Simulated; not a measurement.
A plane-wave DFT run (scalar-relativistic PAW potentials unless the input names others): input and command.

```yaml
crystal:
  lattice:
    - [4.83256, 0.935375, 0.073862]
    - [0.940783, 6.083967, 0.815806]
    - [0.03115, 0.652557, 4.704339]
  atoms:
    - { symbol: Al, position: [0.4117387589, 0.1444173618, 0.5173072855], spin: 2.0 }
    - { symbol: Al, position: [0.24697791, 0.6064760641, 0.4833434943] }
    - { symbol: Al, position: [0.8181652619, 0.3682296483, 0.5310601829] }
    - { symbol: Al, position: [0.102160341, 0.8842161785, 0.8747140644] }
    - { symbol: Al, position: [0.1028804337, 0.3464669619, 0.0035463081] }
    - { symbol: Al, position: [0.6071960402, 0.8417466809, 0.1475216744] }
    - { symbol: Cu, position: [0.5418887836, 0.4520636755, 0.044471075] }
    - { symbol: Cu, position: [0.9338256492, 0.0266145905, 0.3257929591] }
    - { symbol: Cu, position: [0.7348960361, 0.732134222, 0.6856310066] }
basis:
  ecutwfc: 420
kpoints:
  mp_grid: { grid: [7, 6, 7] }
hamiltonian:
  xc: pbesol
scf:
  occupations: { method: gaussian, width: 0.1 }
  max_iter: 50
output:
  forces: true
  eigenvalues: true
  stress: true
```

```bash
dft run input.yaml --threads 2 --pin off --max-ram 5120MiB --backend cpu --events-out ev --progress --plain --runs-dir out
```

Problem. Will this input run?

Solution. The program refuses it, because of a moment without spin polarisation (crystal.atoms[0].spin: not typed → 2.0). Without that key it is accepted.

Abridged log:
```
Error: inconsistent input (magnetization.spin_polarized): false but per-atom `spin:`, `per_species`, `initial_magnetization`, `magnetic_field`, or `spin_locking` is set
```